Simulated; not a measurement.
# YN (Fm-3m): further runs

The runs below take YN through single point, with PBE.

All numbers are computed with an electronic-structure code; they aren't measurements. Logs are shortened: lines on timing, memory, paths and dates and some standing lists are left out, and cuts for length are marked.

## 1. The crystal as given

Symmetry: Fm-3m, No. 225, cubic system. Conventional cell: a = 4.877 Å, b = 4.877 Å, c = 4.877 Å, α = 90.00°, β = 90.00°, γ = 90.00°. Y (site symmetry m-3m) is surrounded by 6 N at 2.44 Å. Around N (site symmetry m-3m) lie 6 Y at 2.44 Å.

## 2. Single point, PBE, 13.63 Å³/atom (volume scaled by 0.94)

File input.yaml:

```yaml
crystal:
  lattice:
    - [0.0, 2.3887207261, 2.3887207261]
    - [2.3887207261, 0.0, 2.3887207261]
    - [2.3887207261, 2.3887207261, 0.0]
  atoms:
    - { symbol: "Y", position: [0.0, 0.0, 0.0] }
    - { symbol: "N", position: [0.5, 0.5, 0.5] }
kpoints:
  mp_grid: { grid: [9, 9, 9] }
scf:
  occupations: { method: fermi_dirac, width: 0.05 }
hamiltonian:
  xc: pbe
  pseudopotentials: { kind: all_electron, lapw: { basis_error: 0.0005 } }
output:
  forces: true
  stress: true
  eigenvalues: true
```

Potentials or basis: all-electron LAPW, scalar-relativistic.

Run with:

```console
$ dft run input.yaml --threads 1 --pin off --max-ram 2560MiB --backend cpu --events-out ev --progress --plain --runs-dir out
```

The program printed:

```text
Warning: RAYON_NUM_THREADS=1 ignored (pool sized by the plan → 1); use --threads N
LAPW: plane waves up to 8.500 Å⁻¹, error target 5.0e-4 eV per atom; small_component_spin mean_spin; N in spheres of 1.112 Å, 7 of its electrons in bands, Dirac shells []; Y in spheres of 1.277 Å, 29 of its electrons in bands, Dirac shells [] (how accurate: hamiltonian.pseudopotentials.lapw.basis_error, Limitations)
Engine: dft, x86_64-unknown-linux-gnu
Pseudopotentials: kind: all_electron
Pseudopotential: Y, LAPW, valence charge 29, lapw/all_electron/scalar/gaussian/Y, Koelling and Harmon's equation, gaussian nucleus
Pseudopotential: N, LAPW, valence charge 7, lapw/all_electron/scalar/gaussian/N, Koelling and Harmon's equation, gaussian nucleus
Functional definition: PBE
  parameter kappa = 0.804
  parameter beta = 0.06672455060314922
  exchange = pbe_x(kappa = kappa, mu = beta*pi^2/3)
  correlation = pbe_c(beta = beta)
Crystal: 2 atoms, lattice volume = 27.260 Å³
Basis set: ecut = 275.25511055553284 eV, 283 PW (Γ), exchange–correlation at level 2
Bands: 22, of which v1, the nominal top of the filled ones, is band 18 counted from 1 (17 counted from 0)
Symmetry: 48 space group operations
Space group: Fm-3m (ITA 225), of the structure as read, at distance tolerance 3.0e-5 Å
k-points: 35 of 729
Non-local potential: Y, projectors of the file, none
Non-local potential: N, projectors of the file, none
Initial density: superposition of atomic densities (chi_scale 0.1, normalization cell, long waves kept (reshape's long-wave potential 0.00 eV rms))
Initial wavefunctions: plane waves of lowest kinetic energy (no species holds an atomic orbital)
Functional: x = pbe(κ = 0.804, μ = 0.2195149727645171), c = pbe(β = 0.06672455060314922)
iter 1 solved again at ethr=1.43e-2 eV; its pass at ethr=1.00e-1 eV (dr2=5.14e0 eV) is discarded
SCF iter   1: F=—  HF=-93615.168666 eV  |F-HF|=—  |Δ(HF+E_count)|=         —  Δρ=1.15e-1  dr2=5.14e0  ethr=1.43e-2  ⟨swp⟩=2.0  Hψ=5145  notcnv=0
preconditioner: auto → none  [insulator: Δε(μ)=2.973 eV  Ē_g=18.029 eV  σ=0.050 eV  W_gap=1.00  n_scr=14 (ndim 8)  ℏωp=26.6 eV  f_vac=0.000  D(μ)=0.00/eV (n_scr^D=0)  ε∞_Penn≈3.2]
SCF iter   2: F=—  HF=-93614.626638 eV  |F-HF|=—  |Δ(HF+E_count)|=   5.42e-1  Δρ=8.60e-2  dr2=2.70e0  ethr=1.43e-2  ⟨swp⟩=3.0  Hψ=2271  notcnv=0
iter 3 solved again at ethr=4.96e-4 eV; its pass at ethr=7.49e-3 eV (dr2=1.79e-1 eV) is discarded
SCF iter   3: F=—  HF=-93612.784583 eV  |F-HF|=—  |Δ(HF+E_count)|=    1.84e0  Δρ=2.16e-2  dr2=1.79e-1  ethr=4.96e-4  ⟨swp⟩=2.0  Hψ=3796  notcnv=0
SCF iter   4: F=—  HF=-93612.913147 eV  |F-HF|=—  |Δ(HF+E_count)|=         —  Δρ=3.45e-2  dr2=4.83e-1  ethr=4.96e-4  ⟨swp⟩=3.0  Hψ=2546  notcnv=0
the basis was enlarged: its passes take 181.7 KiB over the memory plan, 1 of 1 planned eigensolver slots
SCF iter   5: F=—  HF=-93612.773576 eV  |F-HF|=—  |Δ(HF+E_count)|=   1.40e-1  Δρ=1.02e-2  dr2=4.23e-2  ethr=4.96e-4  ⟨swp⟩=2.0  Hψ=2248  notcnv=0
SCF iter   6: F=—  HF=-93612.761218 eV  |F-HF|=—  |Δ(HF+E_count)|=   1.24e-2  Δρ=4.92e-4  dr2=9.89e-5  ethr=1.18e-4  ⟨swp⟩=2.0  Hψ=2385  notcnv=0
SCF iter   7: F=—  HF=-93612.761149 eV  |F-HF|=—  |Δ(HF+E_count)|=   6.93e-5  Δρ=1.05e-4  dr2=4.40e-6  ethr=2.75e-7  ⟨swp⟩=2.1  Hψ=2283  notcnv=0
SCF iter   8: F=—  HF=-93612.761136 eV  |F-HF|=—  |Δ(HF+E_count)|=   1.36e-5  Δρ=1.66e-5  dr2=1.10e-7  ethr=1.22e-8  ⟨swp⟩=2.1  Hψ=2281  notcnv=0
SCF iter   9: F=-93612.761136 eV  HF=-93612.761136 eV  |F-HF|=1.31e-10  |Δ(HF+E_count)|=   3.02e-8  Δρ=6.29e-7  dr2=1.29e-10  ethr=3.05e-10  ⟨swp⟩=2.4  Hψ=2298  notcnv=0
SCF 1 converged in 9 iterations: F = -93612.761136 eV  dr2 = 1.29e-10
SCF converged after 9 iterations
Free energy (F): -93612.761136 eV
Harris-Foulkes:  -93612.761136 eV  (|F-HF|=1.31e-10)
Internal energy: -93612.760469 eV  (E = F + TS)
E sigma→0 (E₀):  -93612.760802 eV
Entropy (-TS):   -0.000667 eV (-0.333 meV/atom)
Fermi energy:    14.803728 eV
--- Per-component energies (eV) ---
  E_band       = -4281.324383
  E_kinetic    = 96496.784344
  E_xc         = -3175.838399
  E_electrostatic = -186933.706414  (all electrons and nuclei)
  E_smearing   = -0.000667  (= −TS)
  E_closure    = 0.000000  (closes the sum)
  E_atoms      = -93596.474414  (free atoms, spherical and without spin; not in F)
  Σ components = -93612.761136   (vs F -93612.761136, Δ=0.00e0)
  Basis errors (estimates in eV, not in F): energy 1.9e-4 per atom: plane waves 1.7e-4 (8.9e-5 summed), levels above the bands 5.9e-49, relativity 9.7e-9, radial functions 1.8e-5, core shells 1.3e-13; eigenvalues (radial functions only) 8.8e-7; not estimated: angular momenta, meshes, grids; target (lapw.basis_error) 5.0e-4; muffin-tin radii N 1.112 Å, Y 1.277 Å
--- Forces (eV/Å), atoms counted from 1 ---
  atom   1  Y     -0.00000000     0.00000000     0.00000000
  atom   2  N      0.00000000    -0.00000000     0.00000000
  max |Σ_I F_I| component: 1.48e-30 eV/Å
--- Stress (GPa, compression-positive) ---
       15.031861       0.000000      -0.000000
        0.000000      15.031861       0.000000
       -0.000000       0.000000      15.031861
  P = ⅓ Tr σ = 15.0319 GPa (150.319 kbar)
--- Band table (eV; the first three rows and the last of 35) ---
  k-point 0: bands = ["-359.8196", "-346.0358", "-263.7444", "-263.7444", "-263.7444", "-128.3591", "-128.3591", "-128.3591", "-128.3508", "-128.3508", "-25.7398", "-5.3276", "-5.3276", "-5.3276", "1.7085", "14.7621", "14.7621", "14.7621", "18.0085", "18.0085", "18.0085", "19.6012"]
  k-point 1: bands = ["-359.8196", "-346.0358", "-263.7444", "-263.7444", "-263.7444", "-128.3591", "-128.3591", "-128.3591", "-128.3508", "-128.3508", "-25.7210", "-5.5282", "-5.3396", "-5.3396", "1.9655", "14.0035", "14.3139", "14.3139", "18.1164", "18.3335", "18.3335", "20.2856"]
  k-point 2: bands = ["-359.8196", "-346.0358", "-263.7444", "-263.7444", "-263.7444", "-128.3591", "-128.3591", "-128.3591", "-128.3508", "-128.3508", "-25.6729", "-5.9899", "-5.3697", "-5.3697", "2.5826", "12.5960", "13.4706", "13.4706", "18.4550", "19.1867", "19.1867", "21.6597"]
  k-point 34: bands = ["-359.8196", "-346.0358", "-263.7444", "-263.7444", "-263.7444", "-128.3591", "-128.3591", "-128.3591", "-128.3508", "-128.3508", "-25.5273", "-6.2003", "-6.0066", "-5.7858", "2.7302", "12.3985", "13.1864", "13.2987", "18.3890", "19.6384", "22.7676", "23.0923"]
```

Run time: 5.6 s. Hardware: 1 thread of Intel Xeon 6975P-C (Granite Rapids), shared host; peak memory 0.31 GiB.

Results:

- Free energy: -93612.7611 eV
- Pressure: 15.0 GPa
- Band gap on the k mesh: 0.12 eV, indirect (least direct gap 0.47 eV)

Caveat: an odd mesh through Γ misses points on the zone boundary, where band edges often lie.

## 3. Single point, PBE, 13.92 Å³/atom (volume scaled by 0.96)

input.yaml: that of step 2 with these lines changed.

```diff
@@ -2,5 +2,5 @@
   lattice:
-    - [0.0, 2.3887207261, 2.3887207261]
-    - [2.3887207261, 0.0, 2.3887207261]
-    - [2.3887207261, 2.3887207261, 0.0]
+    - [0.0, 2.4055432573, 2.4055432573]
+    - [2.4055432573, 0.0, 2.4055432573]
+    - [2.4055432573, 2.4055432573, 0.0]
   atoms:
```

Potentials or basis: all-electron LAPW, scalar-relativistic.

Run with:

```console
$ dft run input.yaml --threads 1 --pin off --max-ram 2560MiB --backend cpu --events-out ev --progress --plain --runs-dir out
```

It took 7.2 s on 1 thread of Intel Xeon 6975P-C (Granite Rapids), shared host; peak memory 0.31 GiB.

The run converged. Its results:

```yaml
Free_energy: -93612.8074 eV
Pressure: 10.6 GPa
Band_gap_on_the_k_mesh: 0.16 eV, indirect (least direct gap 0.53 eV)
```

Caveat: an odd mesh through Γ misses points on the zone boundary, where band edges often lie.

## 4. Single point, PBE, 14.21 Å³/atom (volume scaled by 0.98)

input.yaml: that of step 3 with these lines changed.

```diff
@@ -2,5 +2,5 @@
   lattice:
-    - [0.0, 2.4055432573, 2.4055432573]
-    - [2.4055432573, 0.0, 2.4055432573]
-    - [2.4055432573, 2.4055432573, 0.0]
+    - [0.0, 2.4221337351, 2.4221337351]
+    - [2.4221337351, 0.0, 2.4221337351]
+    - [2.4221337351, 2.4221337351, 0.0]
   atoms:
```

Run with:

```console
$ dft run input.yaml --threads 1 --pin off --max-ram 2560MiB --backend cpu --events-out ev --progress --plain --runs-dir out
```

It took 6.3 s on 1 thread of Intel Xeon 6975P-C (Granite Rapids), shared host; peak memory 0.31 GiB.

It converged, with:

```yaml
Free_energy: -93612.8384 eV
Pressure: 6.6 GPa
Band_gap_on_the_k_mesh: 0.20 eV, indirect (least direct gap 0.59 eV)
```

Caveat: an odd mesh through Γ misses points on the zone boundary, where band edges often lie.

## 5. Single point, PBE, 14.50 Å³/atom

input.yaml: that of step 4 with these lines changed.

```diff
@@ -2,5 +2,5 @@
   lattice:
-    - [0.0, 2.4221337351, 2.4221337351]
-    - [2.4221337351, 0.0, 2.4221337351]
-    - [2.4221337351, 2.4221337351, 0.0]
+    - [0.0, 2.4385, 2.4385]
+    - [2.4385, 0.0, 2.4385]
+    - [2.4385, 2.4385, 0.0]
   atoms:
```

Run with:

```console
$ dft run input.yaml --threads 1 --pin off --max-ram 2560MiB --backend cpu --events-out ev --progress --plain --runs-dir out
```

It took 6.2 s on 1 thread of Intel Xeon 6975P-C (Granite Rapids), shared host; peak memory 0.31 GiB.

The run converged. Its results:

- Free energy: -93612.8556 eV
- Pressure: 3.0 GPa
- Band gap on the k mesh: 0.24 eV, indirect (least direct gap 0.64 eV)

Caveat: an odd mesh through Γ misses points on the zone boundary, where band edges often lie.

## 6. Single point, PBE, 14.79 Å³/atom (volume scaled by 1.02)

input.yaml: that of step 5 with these lines changed.

```diff
@@ -2,5 +2,5 @@
   lattice:
-    - [0.0, 2.4385, 2.4385]
-    - [2.4385, 0.0, 2.4385]
-    - [2.4385, 2.4385, 0.0]
+    - [0.0, 2.4546494773, 2.4546494773]
+    - [2.4546494773, 0.0, 2.4546494773]
+    - [2.4546494773, 2.4546494773, 0.0]
   atoms:
```

Potentials or basis: all-electron LAPW, scalar-relativistic.

Run with:

```console
$ dft run input.yaml --threads 1 --pin off --max-ram 2560MiB --backend cpu --events-out ev --progress --plain --runs-dir out
```

It took 4.9 s on 1 thread of Intel Xeon 6975P-C (Granite Rapids), shared host; peak memory 0.31 GiB.

The run converged. Its results:

| Item | Value |
| --- | --- |
| Free energy | -93612.8604 eV |
| Pressure | -0.3 GPa |
| Band gap on the k mesh | 0.27 eV, indirect (least direct gap 0.69 eV) |

Caveat: an odd mesh through Γ misses points on the zone boundary, where band edges often lie.

## 7. Single point, PBE, 15.08 Å³/atom (volume scaled by 1.04)

input.yaml: that of step 6 with these lines changed.

```diff
@@ -2,5 +2,5 @@
   lattice:
-    - [0.0, 2.4546494773, 2.4546494773]
-    - [2.4546494773, 0.0, 2.4546494773]
-    - [2.4546494773, 2.4546494773, 0.0]
+    - [0.0, 2.4705892062, 2.4705892062]
+    - [2.4705892062, 0.0, 2.4705892062]
+    - [2.4705892062, 2.4705892062, 0.0]
   atoms:
```

Run with:

```console
$ dft run input.yaml --threads 1 --pin off --max-ram 2560MiB --backend cpu --events-out ev --progress --plain --runs-dir out
```

It took 5.7 s on 1 thread of Intel Xeon 6975P-C (Granite Rapids), shared host; peak memory 0.31 GiB.

It converged, with:

```yaml
Free_energy: -93612.8539 eV
Pressure: -3.2 GPa
Band_gap_on_the_k_mesh: 0.30 eV, indirect (least direct gap 0.73 eV)
```

Caveat: an odd mesh through Γ misses points on the zone boundary, where band edges often lie.

## 8. Single point, PBE, 15.37 Å³/atom (volume scaled by 1.06)

input.yaml: that of step 7 with these lines changed.

```diff
@@ -2,5 +2,5 @@
   lattice:
-    - [0.0, 2.4705892062, 2.4705892062]
-    - [2.4705892062, 0.0, 2.4705892062]
-    - [2.4705892062, 2.4705892062, 0.0]
+    - [0.0, 2.4863258675, 2.4863258675]
+    - [2.4863258675, 0.0, 2.4863258675]
+    - [2.4863258675, 2.4863258675, 0.0]
   atoms:
```

Run with:

```console
$ dft run input.yaml --threads 1 --pin off --max-ram 2560MiB --backend cpu --events-out ev --progress --plain --runs-dir out
```

Run time: 5.8 s. Hardware: 1 thread of Intel Xeon 6975P-C (Granite Rapids), shared host; peak memory 0.31 GiB.

The run converged. Its results:

| Property | Result |
| --- | --- |
| Free energy | -93612.8374 eV |
| Pressure | -5.9 GPa |
| Band gap on the k mesh | 0.33 eV, indirect (least direct gap 0.77 eV) |

Caveat: an odd mesh through Γ misses points on the zone boundary, where band edges often lie.

## 9. The reference run

An earlier run on the cell as given: functional PBE; potentials or basis all-electron LAPW, scalar-relativistic; cutoff 246 eV (chosen from the basis error); basis error allowed 0.001 eV/atom; k mesh 9 × 9 × 9; occupations fermi-dirac, width 0.05 eV; no spin polarisation.

- Pressure: 3.0 GPa
- Band gap on the k mesh: 0.24 eV, indirect (least direct gap 0.64 eV)
- Loewdin charges: Y +0.81; N -0.76 e
